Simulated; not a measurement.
A crystal relaxed with r2SCAN+rVV10 in a PAW code has space group P4/nmm:1 (No. 129) and a = 3.949 Å, c = 13.908 Å.

```json
{"atom": "Bi", "site": "2c", "x": "0.0000", "y": "0.5000", "z": "0.8670"}
{"atom": "Bi", "site": "2c", "x": "0.5000", "y": "0.0000", "z": "0.5898"}
{"atom": "S", "site": "2c", "x": "0.5000", "y": "0.0000", "z": "0.8929"}
{"atom": "S", "site": "2c", "x": "0.0000", "y": "0.5000", "z": "0.6870"}
{"atom": "Xx", "site": "2b", "x": "0.0000", "y": "0.0000", "z": "0.5000"}
```

r2SCAN gives an indirect gap of 1.101 eV, from Γ–X (0.94 of the way from Γ) to Γ–X (0.95 of the way from Γ); the least direct gap is 1.102 eV at Γ–X (0.95 of the way from Γ). Least and direct gap differ so little that the kind isn't settled. HSE06 gives a direct gap of 1.30 eV at Γ–X (0.95 of the way from Γ). PBE0 gives a direct gap of 1.89 eV at Γ–X (0.94 of the way from Γ). Meshes: r2SCAN 6×6×2, HSE06 4×4×2, PBE0 4×4×2. r2SCAN's ε∞ is 15.7 along x and y, 8.5 along z.

Problem. Which element is Xx?
A. Te
B. Se
C. O

Solution. C. Xx is O: a 10-atom cell of Bi₂S₂O (P4/nmm) from a materials database. Bi is surrounded by 6 S at 2.50–3.34 Å; Bi is surrounded by 4 O at 2.34 Å and 4 S at 3.10 Å; S is surrounded by 5 Bi at 2.82–3.34 Å; S is surrounded by 5 Bi at 2.50–3.10 Å; O is surrounded by 4 Bi at 2.34 Å.

The values are computed, spin-unpolarised, and not measurements.

Spin-orbit coupling is left out; in compounds of Pb, Bi, Tl or Hg it can lower a gap by up to about 1 eV, split its edges or invert the bands.

Where an edge lies off the special points, it is a point of the mesh or the k point where a search put PBE's edge or least direct gap, reused for the other functionals, whose own edges may lie a little apart.

The meshes of the hybrids are coarse, so their gaps aren't converged to the digits shown.

Timing: 8 timed runs behind this (inputs of 10 atoms) took 5.3 s to 3.7 min of wall time each (median 63 s), on 4 threads of Arm Neoverse V1. For example: PBE band structure, 11 s; r2SCAN single point, 12 s; r2SCAN+rVV10 relaxation, 99 s; HSE06 single point, 3.3 min; PBE0 single point, 3.3 min. Launch command: `dft run input.yaml --threads 4 --pin off --max-ram 7372MiB --backend cpu --events-out ev --progress --plain --runs-dir out`. The times give a sense of scale, and aren't a controlled comparison. The hosts were shared, so the times are rough. The program was a development build.
